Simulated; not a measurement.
**Two runs on Ca**

The cell is the one relaxed in the Materials Project (mp-45), not relaxed further here; entries there can be hypothetical. The listed cell was then made from it by scaling, straining or moving an atom.

First run: DFT, r2SCAN, PAW with the program's default frozen-core files, scalar-relativistic.

Command: `dft run input.yaml --threads 1 --pin off --max-ram 2048MiB --backend cpu --events-out ev --progress --plain --runs-dir out` The run took 2.6 s on 1 thread of Intel(R) Xeon(R) 6975P-C (Granite Rapids), with other jobs on the host, peak memory 0.49 GiB.

```yaml
crystal:
  lattice:
    - [0.0, 2.7602402759, 2.7602402759]
    - [2.7602402759, 0.0, 2.7602402759]
    - [2.7602402759, 2.7602402759, 0.0]
  atoms:
    - { symbol: Ca, position: [0.0, 0.0, 0.0] }
kpoints:
  mp_grid: { grid: [13, 13, 13] }
scf:
  occupations: { method: fermi_dirac, width: 0.05 }
hamiltonian:
  xc: r2scan
  pseudopotentials: { kind: paw }
output:
  forces: true
  stress: true
  eigenvalues: true
  efg: { contact_densities: true }
```

Result: converged; pressure 0.47 GPa; no gap on the k mesh; 6 SCF iterations.

The input is then changed:

```diff
@@ -7,5 +7,5 @@
     - { symbol: Ca, position: [0.0, 0.0, 0.0] }
 kpoints:
-  mp_grid: { grid: [13, 13, 13] }
+  mp_grid: { grid: [4, 4, 4] }
 scf:
   occupations: { method: fermi_dirac, width: 0.05 }
@@ -18,3 +18,4 @@
   eigenvalues: true
   efg: { contact_densities: true }
+accuracy: low
```

(1) What does the second run give?

Results:

(1) It converged; energy at zero smearing -74.3 meV/atom from the first run; pressure 0.56 GPa; no gap on the k mesh; 6 SCF iterations.
